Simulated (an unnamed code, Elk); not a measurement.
## How settings move the results for LuN

```
Lu N
1.0
     0.00000    2.38300    2.38300
     2.38300    0.00000    2.38300
     2.38300    2.38300    0.00000
Lu N
1 1
Direct
  0.00000 0.00000 0.00000
  0.50000 0.50000 0.50000
```

Atom numbers follow the list: Lu1, N2.

The cell is COD entry 9008670, as deposited and not checked against the literature; nothing was relaxed.

Spin–orbit coupling is left out, though it moves levels of the heavy atoms by tenths of an eV or more.

Sphere radii of the base run: Lu 2.52, N 1.62 bohr.

Theory: DFT, PBE, all-electron APW+lo, Dirac cores, scalar-relativistic bands (Elk 11.2.3 with local patches).

The runs use a Γ-centred 10×10×10 k mesh, Fermi–Dirac smearing of 0.0272 eV, R·Kmax = 8 on the mean sphere radius, lmax = 10, no spin polarisation; the unnamed code's LAPW agrees with Elk's plain run of this crystal in finding no gap (where the two part, Elk's levels and gaps are left out). One setting is then changed at a time.

The energy still moves near the base value, so the base itself isn't converged in absolute energy; differences converge sooner.

```tsv
rgkmax	free energy less the base's (meV/atom)	Lu1 1s below the Fermi level (eV)	charge in the sphere of Lu1 (e)	loops	basis size at Γ
8.0 (base)	0.0	63159.02	68.877	20	211
4	5534	63158.54	68.821	16	57
7	103	63159.01	68.874	20	155
9	-25.8	63159.03	68.878	20	301
5.5	1051	63158.80	68.845	20	101
8.5	-17.5	63159.03	68.878	20	223
```

Wall time with 2 atoms in the input: unnamed code, 16 s, on one thread. Time covers all that its run computed. Some hosts were shared, and the unnamed code was a development build.
